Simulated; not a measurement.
**Hf2S: how settings move the results**

This session on Hf2S sets out to see how the k-point mesh on the displaced cell moves the results.

Computed with an electronic-structure code (DFT PBE, scalar-relativistic, plane waves, PAW, unless a step's input says otherwise).

4 further runs of the same task are left out: 3 that didn't finish, 1 set aside as unsound or not needed.

**1. The system as given**

The structure is hexagonal, space group P6_3/mmc (No. 194). Conventional cell: a = 3.374 Å, b = 3.374 Å, c = 11.717 Å, α = 90.00°, β = 90.00°, γ = 120.00°. Hf (site symmetry 3m) is surrounded by 3 S at 2.62 Å. S (site symmetry -6m2) has 6 Hf at 2.62 Å as nearest neighbours.

As a file:

```cif
data_structure
_symmetry_space_group_name_H-M 'P6_3/mmc'
_symmetry_Int_Tables_number 194
_cell_length_a 3.3743
_cell_length_b 3.3743
_cell_length_c 11.7174
_cell_angle_alpha 90.000
_cell_angle_beta 90.000
_cell_angle_gamma 120.000
_cell_volume 115.54
loop_
_atom_site_label
_atom_site_type_symbol
_atom_site_symmetry_multiplicity
_atom_site_Wyckoff_symbol
_atom_site_fract_x
_atom_site_fract_y
_atom_site_fract_z
_atom_site_occupancy
Hf1 Hf 4 f 0.66667 0.33333 0.89981 1
S1 S 2 b 0.00000 0.00000 0.75000 1
```

Source of the structure: the Materials Project (structure only). It is taken as it stands there.

**2. The base run, which the others are set against**

The input, input.yaml:

```yaml
crystal:
  lattice:
    - [3.3742737662, 0.0, 0.0]
    - [-1.6871368831, 2.9222068008, 0.0]
    - [0.0, 0.0, 11.71740703]
  atoms:
    - { symbol: Hf, position: [0.66666667, 0.33333333, 0.89981164] }
    - { symbol: Hf, position: [0.33333333, 0.66666667, 0.39981164] }
    - { symbol: Hf, position: [0.66666667, 0.33333333, 0.60018836] }
    - { symbol: Hf, position: [0.33333333, 0.66666667, 0.10018836] }
    - { symbol: S, position: [0.0, 0.0, 0.75] }
    - { symbol: S, position: [0.0, 0.0, 0.25] }
basis:
  ecutwfc: 420
kpoints:
  mp_grid: { grid: [12, 12, 4] }
hamiltonian:
  xc: pbe
scf:
  occupations: { method: gaussian, width: 0.1 }
output:
  forces: true
  stress: true
  eigenvalues: true
  populations: true
```

Its results, from an earlier run: -10782.6172 eV/atom at zero smearing, pressure 2.19 GPa, largest force 0.086 eV/Å, no gap on the mesh, in 8 SCF cycles and 31 s.

The runs on the displaced cell use a copy made earlier, with the atoms moved and the axes strained (about 1 %) at random, so that forces and shear stress do not vanish.

**3. K-point mesh on the displaced cell set to 1×1×1**

The input, input.yaml:

```yaml
crystal:
  lattice:
    - [3.436336933, -0.0295454132, 0.0047996584]
    - [-1.7437555449, 2.911111244, -0.0324451211]
    - [0.016667157, -0.1204750172, 11.7742048565]
  atoms:
    - { symbol: Hf, position: [0.66804084, 0.3663716988, 0.9160993444] }
    - { symbol: Hf, position: [0.3010096856, 0.6583517534, 0.3936002632] }
    - { symbol: Hf, position: [0.6361825309, 0.3260735861, 0.5951790886] }
    - { symbol: Hf, position: [0.370695842, 0.6491595811, 0.1036139297] }
    - { symbol: S, position: [0.0591749787, 0.0764440588, 0.7478606732] }
    - { symbol: S, position: [0.0184483519, 0.0445396279, 0.2424355341] }
basis:
  ecutwfc: 420
kpoints:
  mp_grid: { grid: [1, 1, 1] }
hamiltonian:
  xc: pbe
scf:
  occupations: { method: gaussian, width: 0.1 }
output:
  forces: true
  stress: true
  eigenvalues: true
```

Started as:

```bash
dft run input.yaml --threads 1 --pin off --max-ram 2560MiB --backend cpu --events-out ev --progress --plain --runs-dir out
```

Output (excerpt; [...] marks lines left out):

```text
Warning: RAYON_NUM_THREADS=1 ignored (pool sized by the plan → 1); use --threads N
[...]
Pseudopotentials: kind: paw
Pseudopotential: Hf, paw, valence charge 26, recommended cutoff 420 eV (normal), Hf.paw
Pseudopotential: S, paw, valence charge 6, recommended cutoff 420 eV (normal), S.paw
Functional definition: PBE
[...]
Crystal: 6 atoms, lattice volume = 117.165 Å³
Basis set: ecut = 420 eV, 2299 PW (Γ), exchange–correlation on 48×48×160 points (8 copies of the dense FFT grid, shifted against one another)
Bands: 70, of which v1, the nominal top of the filled ones, is band 58 counted from 1 (57 counted from 0)
Symmetry: 1 space group operations
Space group: P1 (ITA 1), of the structure as read, at distance tolerance 4.9e-5 Å
k-points: 1
[...]
SCF iter   1: F=—  HF=-64685.540100 eV  |F-HF|=—  |Δ(HF+E_count)|=         —  Δρ=5.50e-2  dr2=4.98e0  ethr=1.77e-3  ⟨swp⟩=5.0  Hψ=228  notcnv=0
[...]
SCF iter  12: F=-64684.760363 eV  HF=-64684.760363 eV  |F-HF|=2.47e-8  |Δ(HF+E_count)|=   3.17e-8  Δρ=4.00e-6  dr2=3.77e-8  ethr=3.20e-11  ⟨swp⟩=5.0  Hψ=253  notcnv=0
[...]
SCF converged after 12 iterations
Free energy (F): -64684.760363 eV
[...]
E sigma→0 (E₀):  -64684.736559 eV
Entropy (-TS):   -0.047608 eV (-7.935 meV/atom)
Fermi energy:    18.768409 eV
[...]
--- Forces (eV/Å), atoms counted from 1 ---
  atom   1  Hf    -1.19431230     0.33825119    -1.81685804
  atom   2  Hf    -1.17049693    -0.77879785    -3.61803725
  atom   3  Hf     0.48778448     0.46210506     3.14871639
  atom   4  Hf     1.04881098    -1.11832609     2.60231804
  atom   5  S      0.82435597    -0.24743434    -0.65208310
  atom   6  S      0.00387835     1.34423335     0.33589063
[...]
--- Stress (GPa, compression-positive) ---
       47.979474     -10.046045      -3.779671
      -10.046045      20.561572       2.055379
       -3.779670       2.055380      19.676880
  P = ⅓ Tr σ = 29.4060 GPa (294.060 kbar)
--- Band table (eV) ---
[...]
```

It took 2.1 s on 1 thread of Intel Xeon Platinum 8259CL at 2.50GHz (Skylake/Cascade Lake), shared host; peak memory 0.37 GiB.

This run gives -10780.7894 eV/atom at zero smearing, pressure 29.41 GPa, largest force 3.882 eV/Å and a gap of 0.19 eV on the mesh.

**4. K-point mesh on the displaced cell set to 2×2×1**

input.yaml, as its differences from that of step 3:

```diff
@@ -15,3 +15,3 @@
 kpoints:
-  mp_grid: { grid: [1, 1, 1] }
+  mp_grid: { grid: [2, 2, 1] }
 hamiltonian:
```

Started as:

```bash
dft run input.yaml --threads 1 --pin off --max-ram 2560MiB --backend cpu --events-out ev --progress --plain --runs-dir out
```

Output (excerpt; [...] marks lines left out):

```text
Warning: RAYON_NUM_THREADS=1 ignored (pool sized by the plan → 1); use --threads N
[...]
[... 4 set-up lines as earlier in the session ...]
[...]
Crystal: 6 atoms, lattice volume = 117.165 Å³
Basis set: ecut = 420 eV, 2299 PW (Γ), exchange–correlation on 48×48×160 points (8 copies of the dense FFT grid, shifted against one another)
Bands: 70, of which v1, the nominal top of the filled ones, is band 58 counted from 1 (57 counted from 0)
[... 2 set-up lines as earlier in the session ...]
k-points: 4
[...]
SCF iter   1: F=—  HF=-64694.622090 eV  |F-HF|=—  |Δ(HF+E_count)|=         —  Δρ=1.23e-2  dr2=3.78e-1  ethr=1.77e-3  ⟨swp⟩=5.0  Hψ=911  notcnv=0
[...]
SCF iter  11: F=-64694.527489 eV  HF=-64694.527489 eV  |F-HF|=7.85e-8  |Δ(HF+E_count)|=   6.55e-9  Δρ=3.29e-6  dr2=3.83e-8  ethr=8.62e-11  ⟨swp⟩=9.8  Hψ=1324  notcnv=0
[...]
SCF converged after 11 iterations
Free energy (F): -64694.527489 eV
[...]
E sigma→0 (E₀):  -64694.508988 eV
Entropy (-TS):   -0.037001 eV (-6.167 meV/atom)
Fermi energy:    17.902514 eV
[...]
--- Forces (eV/Å), atoms counted from 1 ---
  atom   1  Hf     0.30130161     0.12144659    -3.19222409
  atom   2  Hf     0.33848587     0.69689737    -0.31224267
  atom   3  Hf     0.70271790     0.71123567     1.11080428
  atom   4  Hf    -0.46908585     0.73944709     0.86521536
  atom   5  S     -0.80084787    -0.98302454     0.50711800
  atom   6  S     -0.07257560    -1.28601641     1.02115182
[...]
--- Stress (GPa, compression-positive) ---
       -3.187356       0.613047      -0.481821
        0.613047       1.129942       0.629554
       -0.481821       0.629554      17.096692
  P = ⅓ Tr σ = 5.0131 GPa (50.131 kbar)
--- Band table (eV) ---
[...]
```

Wall time 3.5 s (1 thread of Intel Xeon Platinum 8259CL at 2.50GHz (Skylake/Cascade Lake), shared host); peak memory 0.43 GiB.

Read-out: -10782.4182 eV/atom at zero smearing, pressure 5.01 GPa, largest force 3.209 eV/Å and no gap on the mesh.

**5. K-point mesh on the displaced cell: 4×4×1**

input.yaml, as its differences from that of step 4:

```diff
@@ -15,3 +15,3 @@
 kpoints:
-  mp_grid: { grid: [2, 2, 1] }
+  mp_grid: { grid: [4, 4, 1] }
 hamiltonian:
```

Started as:

```bash
dft run input.yaml --threads 1 --pin off --max-ram 2560MiB --backend cpu --events-out ev --progress --plain --runs-dir out
```

Output (excerpt; [...] marks lines left out):

```text
Warning: RAYON_NUM_THREADS=1 ignored (pool sized by the plan → 1); use --threads N
[...]
[... 4 set-up lines as earlier in the session ...]
[...]
Crystal: 6 atoms, lattice volume = 117.165 Å³
Basis set: ecut = 420 eV, 2299 PW (Γ), exchange–correlation on 48×48×160 points (8 copies of the dense FFT grid, shifted against one another)
Bands: 70, of which v1, the nominal top of the filled ones, is band 58 counted from 1 (57 counted from 0)
[... 2 set-up lines as earlier in the session ...]
k-points: 10 of 16 (time reversal used)
[...]
SCF iter   1: F=—  HF=-64694.788438 eV  |F-HF|=—  |Δ(HF+E_count)|=         —  Δρ=5.96e-3  dr2=1.05e-1  ethr=1.77e-3  ⟨swp⟩=5.0  Hψ=2266  notcnv=0  defer=1
[...]
SCF iter  11: F=-64694.777201 eV  HF=-64694.777201 eV  |F-HF|=1.05e-7  |Δ(HF+E_count)|=   8.81e-8  Δρ=4.16e-6  dr2=9.04e-8  ethr=8.62e-11  ⟨swp⟩=9.8  Hψ=3317  notcnv=0
[...]
SCF converged after 11 iterations
Free energy (F): -64694.777201 eV
[...]
E sigma→0 (E₀):  -64694.772609 eV
Entropy (-TS):   -0.009184 eV (-1.531 meV/atom)
Fermi energy:    17.896049 eV
[...]
--- Forces (eV/Å), atoms counted from 1 ---
  atom   1  Hf     0.87090488    -0.23977137    -2.27943654
  atom   2  Hf     0.27428433     0.61980056     0.48154258
  atom   3  Hf     0.67924660     0.72365971     0.04931196
  atom   4  Hf    -1.25645017     1.23105395    -0.12949128
  atom   5  S     -0.93749340    -0.77337132     0.71858248
  atom   6  S      0.36950950    -1.56135610     1.15947745
[...]
--- Stress (GPa, compression-positive) ---
       -0.806488       1.629772      -1.424534
        1.629772       4.287712       1.413314
       -1.424534       1.413313       6.522912
  P = ⅓ Tr σ = 3.3347 GPa (33.347 kbar)
--- Band table (eV; the first three rows and the last of 10) ---
[...]
```

Run time: 7.4 s. Hardware: 1 thread of Intel Xeon Platinum 8259CL at 2.50GHz (Skylake/Cascade Lake), shared host; peak memory 0.43 GiB.

Result: -10782.4621 eV/atom at zero smearing, pressure 3.33 GPa, largest force 2.452 eV/Å and no gap on the mesh.

**6. K-point mesh on the displaced cell: 6×6×2**

input.yaml, as its differences from that of step 5:

```diff
@@ -15,3 +15,3 @@
 kpoints:
-  mp_grid: { grid: [4, 4, 1] }
+  mp_grid: { grid: [6, 6, 2] }
 hamiltonian:
```

Started as:

```bash
dft run input.yaml --threads 1 --pin off --max-ram 2560MiB --backend cpu --events-out ev --progress --plain --runs-dir out
```

Output (excerpt; [...] marks lines left out):

```text
Warning: RAYON_NUM_THREADS=1 ignored (pool sized by the plan → 1); use --threads N
[...]
[... 4 set-up lines as earlier in the session ...]
[...]
Crystal: 6 atoms, lattice volume = 117.165 Å³
Basis set: ecut = 420 eV, 2299 PW (Γ), exchange–correlation on 48×48×160 points (8 copies of the dense FFT grid, shifted against one another)
Bands: 70, of which v1, the nominal top of the filled ones, is band 58 counted from 1 (57 counted from 0)
[... 2 set-up lines as earlier in the session ...]
k-points: 40 of 72 (time reversal used)
[...]
SCF iter   1: F=—  HF=-64694.928060 eV  |F-HF|=—  |Δ(HF+E_count)|=         —  Δρ=5.61e-3  dr2=5.86e-2  ethr=1.77e-3  ⟨swp⟩=5.1  Hψ=9070  notcnv=0  defer=16
[...]
SCF iter  10: F=-64694.920985 eV  HF=-64694.920985 eV  |F-HF|=8.42e-8  |Δ(HF+E_count)|=   5.08e-8  Δρ=3.02e-6  dr2=8.04e-8  ethr=8.62e-11  ⟨swp⟩=8.2  Hψ=13510  notcnv=0
[...]
SCF converged after 10 iterations
Free energy (F): -64694.920985 eV
[...]
E sigma→0 (E₀):  -64694.915316 eV
Entropy (-TS):   -0.011339 eV (-1.890 meV/atom)
Fermi energy:    18.125378 eV
[...]
--- Forces (eV/Å), atoms counted from 1 ---
  atom   1  Hf     0.96192062    -0.18365136    -2.38026755
  atom   2  Hf     0.27572436     0.63623236     0.32743102
  atom   3  Hf     0.69565122     0.83381654     0.19907698
  atom   4  Hf    -1.31988683     1.32098312    -0.05436292
  atom   5  S     -1.03204681    -0.93299494     0.72568196
  atom   6  S      0.41863378    -1.67437439     1.18248336
[...]
--- Stress (GPa, compression-positive) ---
        0.068438       1.564480      -1.571538
        1.564480       3.450902       1.527289
       -1.571538       1.527289       5.400669
  P = ⅓ Tr σ = 2.9733 GPa (29.733 kbar)
--- Band table (eV; the first three rows and the last of 40) ---
[...]
```

Run time: 28 s. Hardware: 1 thread of Intel Xeon Platinum 8259CL at 2.50GHz (Skylake/Cascade Lake), shared host; peak memory 0.56 GiB.

This run gives -10782.4859 eV/atom at zero smearing, pressure 2.97 GPa, largest force 2.574 eV/Å and no gap on the mesh.

**7. K-point mesh on the displaced cell: 8×8×2**

input.yaml, as its differences from that of step 6:

```diff
@@ -15,3 +15,3 @@
 kpoints:
-  mp_grid: { grid: [6, 6, 2] }
+  mp_grid: { grid: [8, 8, 2] }
 hamiltonian:
```

Started as:

```bash
dft run input.yaml --threads 1 --pin off --max-ram 2560MiB --backend cpu --events-out ev --progress --plain --runs-dir out
```

Output (excerpt; [...] marks lines left out):

```text
Warning: RAYON_NUM_THREADS=1 ignored (pool sized by the plan → 1); use --threads N
[...]
[... 4 set-up lines as earlier in the session ...]
[...]
Crystal: 6 atoms, lattice volume = 117.165 Å³
Basis set: ecut = 420 eV, 2299 PW (Γ), exchange–correlation on 48×48×160 points (8 copies of the dense FFT grid, shifted against one another)
Bands: 70, of which v1, the nominal top of the filled ones, is band 58 counted from 1 (57 counted from 0)
[... 2 set-up lines as earlier in the session ...]
k-points: 68 of 128 (time reversal used)
[...]
SCF iter   1: F=—  HF=-64694.925002 eV  |F-HF|=—  |Δ(HF+E_count)|=         —  Δρ=5.38e-3  dr2=5.59e-2  ethr=1.77e-3  ⟨swp⟩=5.2  Hψ=15422  notcnv=0  defer=24
[...]
SCF iter  10: F=-64694.918358 eV  HF=-64694.918358 eV  |F-HF|=1.08e-7  |Δ(HF+E_count)|=   1.62e-8  Δρ=3.27e-6  dr2=6.28e-8  ethr=8.62e-11  ⟨swp⟩=9.6  Hψ=21511  notcnv=0
[...]
SCF converged after 10 iterations
Free energy (F): -64694.918358 eV
[...]
E sigma→0 (E₀):  -64694.910970 eV
Entropy (-TS):   -0.014776 eV (-2.463 meV/atom)
Fermi energy:    18.178435 eV
[...]
--- Forces (eV/Å), atoms counted from 1 ---
  atom   1  Hf     0.95313356    -0.19303777    -2.34158232
  atom   2  Hf     0.27531900     0.63114181     0.45349037
  atom   3  Hf     0.68261062     0.83469473     0.09285200
  atom   4  Hf    -1.31897934     1.32316492    -0.13724913
  atom   5  S     -1.00985726    -0.91822406     0.74794763
  atom   6  S      0.41776872    -1.67773063     1.18461034
[...]
--- Stress (GPa, compression-positive) ---
       -0.210556       1.609589      -1.584123
        1.609589       3.465707       1.496645
       -1.584123       1.496645       5.827568
  P = ⅓ Tr σ = 3.0276 GPa (30.276 kbar)
--- Band table (eV; the first three rows and the last of 68) ---
[...]
```

Run time: 48 s. Hardware: 1 thread of Intel Xeon Platinum 8259CL at 2.50GHz (Skylake/Cascade Lake), shared host; peak memory 0.69 GiB.

This run gives -10782.4852 eV/atom at zero smearing, pressure 3.03 GPa, largest force 2.535 eV/Å and no gap on the mesh.

**8. Summary: the k-point mesh on the displaced cell**

ΔE: energy per atom at zero smearing, less that of the run at 10×10×4. Pressure is positive in compression.

```tsv
mesh	ΔE (meV/atom)	pressure (GPa)	largest change of a force component (eV/Å)	gap on the mesh (eV)	irreducible points	SCF cycles	CPU time
1×1×1	1694	29.41	4.084	0.187	1	12	2.1 s
2×2×1	65.6	5.01	1.039	none	4	11	3.5 s
4×4×1	21.7	3.33	0.128	none	10	11	7.4 s
6×6×2	-2.09	2.97	0.138	none	40	10	28 s
8×8×2	-1.37	3.03	0.021	none	68	10	48 s
10×10×4	0.00	3.04	0.000	none	204	11	2.8 min
```

Times: CPU seconds on a shared machine, a rough guide.

**9. Summary of results**

| quantity | value |
| --- | --- |
| k-point mesh on the displaced cell: within 10 and 1 meV/atom of 10×10×4 from | 6×6×2; none of the others |

The last step in the k-point mesh on the displaced cell still changes the energy by 1.37 meV/atom: the series is not settled to 1 meV/atom. The gaps on the coarsest meshes are artefacts of sampling: the crystal is a metal on the dense ones. The error changes sign along the series, since a k mesh isn't variational, and a metal needs dense meshes to resolve its Fermi surface. Forces come within 0.01 eV/Å only at the reference itself. Spin-orbit coupling is left out, which matters for the bands of Hf.
